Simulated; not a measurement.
Single run: K₂NaAlF₆

The command:

```bash
dft run input.yaml --threads 1 --pin off --max-ram 2560MiB --backend cpu --events-out ev --progress --plain --runs-dir out
```

Input:

```yaml
crystal:
  lattice:
    - [0.0, 4.029737, 4.029737]
    - [4.029737, 0.0, 4.029737]
    - [4.029737, 4.029737, 0.0]
  atoms:
    - { symbol: K, position: [0.25, 0.25, 0.25] }
    - { symbol: K, position: [0.75, 0.75, 0.75] }
    - { symbol: Na, position: [0.5, 0.5, 0.5] }
    - { symbol: Al, position: [0.0, 0.0, 0.0] }
    - { symbol: F, position: [0.7775, 0.2225, 0.2225] }
    - { symbol: F, position: [0.2225, 0.7775, 0.2225] }
    - { symbol: F, position: [0.2225, 0.7775, 0.7775] }
    - { symbol: F, position: [0.7775, 0.2225, 0.7775] }
    - { symbol: F, position: [0.2225, 0.2225, 0.7775] }
    - { symbol: F, position: [0.7775, 0.7775, 0.2225] }
  symmetry: { tolerance: 0.0003 }
kpoints:
  mp_grid: { grid: [4, 4, 4], shift: [0, 0, 0] }
magnetization:
  spin_polarized: false
scf:
  occupations: { method: fermi_dirac }
  max_iter: 60
hamiltonian:
  pseudopotentials: { kind: paw }
  xc: r2scan
basis:
  ecutwfc: 500
output:
  forces: true
  stress: true
  eigenvalues: true
total_charge: -6
```

Origin of the cell: a database entry, scaled a little.

The smearing width isn't typed, so it takes its default of 0.1 eV.

Output (shortened):

```
SCF iter   1: F=—  HF=-9942.292433 eV  Δρ=2.85e-1  dr2=8.31e1  dr2_τ=8.89e-1
SCF iter   2: F=—  HF=-9921.777519 eV  Δρ=1.20e-1  dr2=1.35e1  dr2_τ=2.63e0
SCF iter   3: F=—  HF=-9918.586755 eV  Δρ=3.56e-2  dr2=2.86e0  dr2_τ=7.50e-2
SCF iter   4: F=—  HF=-9918.659582 eV  Δρ=2.15e-2  dr2=7.20e-1  dr2_τ=1.98e-2
[… 3 lines left out …]
SCF iter   8: F=—  HF=-9918.715766 eV  Δρ=1.95e-4  dr2=6.61e-5  dr2_τ=2.08e-6
SCF iter   9: F=—  HF=-9918.715890 eV  Δρ=6.13e-5  dr2=5.71e-6  dr2_τ=3.09e-7
SCF iter  10: F=—  HF=-9918.715890 eV  Δρ=1.02e-5  dr2=1.23e-7  dr2_τ=8.12e-9
SCF iter  11: F=-9918.715890 eV  HF=-9918.715890 eV  Δρ=2.34e-6  dr2=4.59e-9  dr2_τ=1.33e-9
SCF 1 converged in 11 iterations: F = -9918.715890 eV  dr2 = 4.59e-9
SCF converged after 11 iterations
Free energy (F): -9918.715890 eV
Harris-Foulkes:  -9918.715890 eV  (|F-HF|=1.18e-9)
Internal energy: -9918.539151 eV  (E = F + TS)
E sigma→0 (E₀):  -9918.627520 eV
Entropy (-TS):   -0.176739 eV (-17.674 meV/atom)
[… 25 lines left out …]
  atom   6  F     -0.000000    -1.447715    -0.000000
  atom   7  F      1.447715     0.000000     0.000000
  atom   8  F     -0.000000     1.447715     0.000000
  atom   9  F     -0.000000    -0.000000    -1.447715
  atom  10  F     -0.000000     0.000000     1.447715
  max |Σ_I F_I| component: 6.66e-16 eV/Å
--- Stress (GPa, compression-positive) ---
       12.886435       0.000000       0.000000
        0.000000      12.886435       0.000000
        0.000000       0.000000      12.886435
  P = ⅓ Tr σ = 12.8864 GPa (128.864 kbar)
```

**Question.** What is wrong with this input?

**Answer.** It holds a charge that the system can't hold: `total_charge` typed as -6. The run converged. Its numbers aren't properties of the system.

It ran for 11 s on 1 thread of Intel(R) Xeon(R) Platinum 8488C (Sapphire Rapids) (shared host), peak memory 0.84 GiB, from the program's own first density.
